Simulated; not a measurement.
# NiO2 (C2/m): a series of runs, part 2 of 2

## 3. Single point, PBEsol, collinear spin, ferromagnetic start, 9.93 Å³/atom (volume scaled by 0.96)

File input.yaml:

```yaml
crystal:
  lattice:
    - [2.4047540694, -1.3880334797, 0.0]
    - [2.4047540694, 1.3880334797, 0.0]
    - [-1.5855990456, 0.0, 4.4641454596]
  atoms:
    - { symbol: Ni, position: [0.0, 0.0, 0.0], spin: 1.0 }
    - { symbol: O, position: [0.262, 0.262, 0.769] }
    - { symbol: O, position: [0.738, 0.738, 0.231] }
hamiltonian:
  xc: pbesol
  pseudopotentials: { kind: paw }
magnetization:
  spin_polarized: true
kpoints:
  mp_grid: { grid: [11, 11, 6] }
scf:
  occupations: { method: fermi_dirac, width: 0.05 }
output:
  forces: true
  stress: true
  eigenvalues: true
```

Potentials or basis: built-in PAW.

Started as:

```console
> dft run input.yaml --threads 2 --pin off --max-ram 5632MiB --backend cpu --events-out ev --progress --plain --runs-dir out
```

It took 24 s on 2 threads of Intel Xeon at 2.50GHz (Skylake/Cascade Lake), shared host; peak memory 0.49 GiB.

The run converged. Its results:

```yaml
Free_energy: -6923.6543 eV
Pressure: -11.0 GPa
Largest_force: 1.731 eV/Å
Band_gap_on_the_k_mesh: 0.71 eV, indirect (least direct gap 0.87 eV)
Net_moment: 0.00 μB per cell
Absolute_moment: 0.00 μB per cell
```

Caveat: odd divisions of the mesh miss points on the zone boundary, where band edges often lie, so the gap on the mesh can be too wide; the pressure holds a Pulay correction of +1.0 GPa for the finite cutoff; the PAW data sets come from PBE, with cores solved anew for the run's functional, which leaves a small shift of forces and pressure; forces of over 1 eV/Å show positions far from the minimum, so gaps and moduli don't describe the material at rest; the starting moments weren't kept.

## 4. Single point, PBEsol, collinear spin, ferromagnetic start, 10.14 Å³/atom (volume scaled by 0.98)

Edit input.yaml of step 3 so:

```diff
@@ -2,5 +2,5 @@
   lattice:
-    - [2.4047540694, -1.3880334797, 0.0]
-    - [2.4047540694, 1.3880334797, 0.0]
-    - [-1.5855990456, 0.0, 4.4641454596]
+    - [2.4213391044, -1.3976064269, 0.0]
+    - [2.4213391044, 1.3976064269, 0.0]
+    - [-1.596534557, 0.0, 4.4949336426]
   atoms:
```

Started as:

```console
> dft run input.yaml --threads 2 --pin off --max-ram 5632MiB --backend cpu --events-out ev --progress --plain --runs-dir out
```

Wall time 24 s (2 threads of Intel Xeon at 2.50GHz (Skylake/Cascade Lake), shared host); peak memory 0.49 GiB.

Results (log left out):

| Item | Value |
| --- | --- |
| Free energy | -6923.6049 eV |
| Pressure | -14.4 GPa |
| Largest force | 1.933 eV/Å |
| Band gap on the k mesh | 0.69 eV, indirect (least direct gap 0.85 eV) |
| Net moment | 0.00 μB per cell |
| Absolute moment | 0.00 μB per cell |

Caveat: odd divisions of the mesh miss points on the zone boundary, where band edges often lie, so the gap on the mesh can be too wide; the pressure holds a Pulay correction of +1.0 GPa for the finite cutoff; the PAW data sets come from PBE, with cores solved anew for the run's functional, which leaves a small shift of forces and pressure; forces of over 1 eV/Å show positions far from the minimum, so gaps and moduli don't describe the material at rest; the starting moments weren't kept.

## 5. Single point, PBEsol, collinear spin, ferromagnetic start, 10.35 Å³/atom

Edit input.yaml of step 4 so:

```diff
@@ -2,5 +2,5 @@
   lattice:
-    - [2.4213391044, -1.3976064269, 0.0]
-    - [2.4213391044, 1.3976064269, 0.0]
-    - [-1.596534557, 0.0, 4.4949336426]
+    - [2.4377, -1.40705, 0.0]
+    - [2.4377, 1.40705, 0.0]
+    - [-1.6073222799, 0.0, 4.5253057372]
   atoms:
```

Started as:

```console
> dft run input.yaml --threads 2 --pin off --max-ram 5632MiB --backend cpu --events-out ev --progress --plain --runs-dir out
```

It took 27 s on 2 threads of Intel Xeon at 2.50GHz (Skylake/Cascade Lake), shared host; peak memory 0.5 GiB.

The run converged. Its results:

* Free energy: -6923.5433 eV
* Pressure: -17.4 GPa
* Largest force: 2.117 eV/Å
* Band gap on the k mesh: 0.67 eV, indirect (least direct gap 0.82 eV)
* Net moment: 0.00 μB per cell
* Absolute moment: 0.00 μB per cell

Caveat: odd divisions of the mesh miss points on the zone boundary, where band edges often lie, so the gap on the mesh can be too wide; the pressure holds a Pulay correction of +0.9 GPa for the finite cutoff; the PAW data sets come from PBE, with cores solved anew for the run's functional, which leaves a small shift of forces and pressure; forces of over 1 eV/Å show positions far from the minimum, so gaps and moduli don't describe the material at rest; the starting moments weren't kept.

## 6. Single point, PBEsol, collinear spin, ferromagnetic start, 10.55 Å³/atom (volume scaled by 1.02)

Edit input.yaml of step 5 so:

```diff
@@ -2,5 +2,5 @@
   lattice:
-    - [2.4377, -1.40705, 0.0]
-    - [2.4377, 1.40705, 0.0]
-    - [-1.6073222799, 0.0, 4.5253057372]
+    - [2.4538441791, -1.4163684835, 0.0]
+    - [2.4538441791, 1.4163684835, 0.0]
+    - [-1.6179671085, 0.0, 4.5552755228]
   atoms:
@@ -22 +22,5 @@
   eigenvalues: true
+  write_density: true
+  write_potential: true
+  elf: true
+  volumetric_format: npy
```

Potentials or basis: built-in PAW.

Started as:

```console
> dft run input.yaml --threads 2 --pin off --max-ram 5632MiB --backend cpu --events-out ev --progress --plain --runs-dir out
```

Wall time 29 s (2 threads of Intel Xeon at 2.50GHz (Skylake/Cascade Lake), shared host); peak memory 0.51 GiB.

It converged, with:

* Free energy: -6923.4708 eV
* Pressure: -20.0 GPa
* Largest force: 2.285 eV/Å
* Band gap on the k mesh: 0.66 eV, indirect (least direct gap 0.80 eV)
* Net moment: 0.00 μB per cell
* Absolute moment: 0.00 μB per cell

Caveat: odd divisions of the mesh miss points on the zone boundary, where band edges often lie, so the gap on the mesh can be too wide; the pressure holds a Pulay correction of +0.9 GPa for the finite cutoff; the PAW data sets come from PBE, with cores solved anew for the run's functional, which leaves a small shift of forces and pressure; forces of over 1 eV/Å show positions far from the minimum, so gaps and moduli don't describe the material at rest; the starting moments weren't kept.

## 7. Single point, PBEsol, collinear spin, ferromagnetic start, 10.76 Å³/atom (volume scaled by 1.04)

Edit input.yaml of step 6 so:

```diff
@@ -2,5 +2,5 @@
   lattice:
-    - [2.4538441791, -1.4163684835, 0.0]
-    - [2.4538441791, 1.4163684835, 0.0]
-    - [-1.6179671085, 0.0, 4.5552755228]
+    - [2.4697786787, -1.4255659391, 0.0]
+    - [2.4697786787, 1.4255659391, 0.0]
+    - [-1.6284736829, 0.0, 4.5848560628]
   atoms:
@@ -22,5 +22 @@
   eigenvalues: true
-  write_density: true
-  write_potential: true
-  elf: true
-  volumetric_format: npy
```

Started as:

```console
> dft run input.yaml --threads 2 --pin off --max-ram 5632MiB --backend cpu --events-out ev --progress --plain --runs-dir out
```

Run time: 24 s. Hardware: 2 threads of Intel Xeon at 2.50GHz (Skylake/Cascade Lake), shared host; peak memory 0.51 GiB.

It converged, with:

- Free energy: -6923.3889 eV
- Pressure: -22.3 GPa
- Largest force: 2.438 eV/Å
- Band gap on the k mesh: 0.64 eV, indirect (least direct gap 0.78 eV)
- Net moment: 0.00 μB per cell
- Absolute moment: 0.00 μB per cell

Caveat: odd divisions of the mesh miss points on the zone boundary, where band edges often lie, so the gap on the mesh can be too wide; the pressure holds a Pulay correction of +0.9 GPa for the finite cutoff; the PAW data sets come from PBE, with cores solved anew for the run's functional, which leaves a small shift of forces and pressure; forces of over 1 eV/Å show positions far from the minimum, so gaps and moduli don't describe the material at rest; the starting moments weren't kept.

## 8. Single point, PBEsol, collinear spin, ferromagnetic start, 10.97 Å³/atom (volume scaled by 1.06)

Edit input.yaml of step 7 so:

```diff
@@ -2,5 +2,5 @@
   lattice:
-    - [2.4697786787, -1.4255659391, 0.0]
-    - [2.4697786787, 1.4255659391, 0.0]
-    - [-1.6284736829, 0.0, 4.5848560628]
+    - [2.4855101772, -1.4346462218, 0.0]
+    - [2.4855101772, 1.4346462218, 0.0]
+    - [-1.6388464064, 0.0, 4.614059755]
   atoms:
```

Started as:

```console
> dft run input.yaml --threads 2 --pin off --max-ram 5632MiB --backend cpu --events-out ev --progress --plain --runs-dir out
```

It took 22 s on 2 threads of Intel Xeon at 2.50GHz (Skylake/Cascade Lake), shared host; peak memory 0.5 GiB.

Results (log left out):

* Free energy: -6923.2985 eV
* Pressure: -24.3 GPa
* Largest force: 2.577 eV/Å
* Band gap on the k mesh: 0.63 eV, indirect (least direct gap 0.76 eV)
* Net moment: 0.00 μB per cell
* Absolute moment: 0.00 μB per cell

Caveat: odd divisions of the mesh miss points on the zone boundary, where band edges often lie, so the gap on the mesh can be too wide; the pressure holds a Pulay correction of +0.8 GPa for the finite cutoff; the PAW data sets come from PBE, with cores solved anew for the run's functional, which leaves a small shift of forces and pressure; forces of over 1 eV/Å show positions far from the minimum, so gaps and moduli don't describe the material at rest; the starting moments weren't kept.

## 9. Equation of state, PBEsol, collinear spin, ferromagnetic start

Potentials or basis: built-in PAW.

This step only gathers the single runs of the series.

What came out:

```yaml
Equilibrium_volume: "9.39 Å³/atom (rough: see the caveat)"
Bulk_modulus_at_fixed_shape_and_positions: 224 GPa (rough)
```

Energy against volume, from the lowest point:
| volume (Å³/atom) | energy (meV/atom) |
| --- | --- |
| 9.727 | 0.00 |
| 9.934 | 11.89 |
| 10.141 | 28.36 |
| 10.348 | 48.90 |
| 10.555 | 73.09 |
| 10.762 | 100.37 |
| 10.969 | 130.50 |

Caveat: the minimum lies near or beyond the end of the volumes run; the cell was scaled at fixed shape and fractional positions, which overstates the stiffness of a crystal with free parameters, most of all of layers and chains.
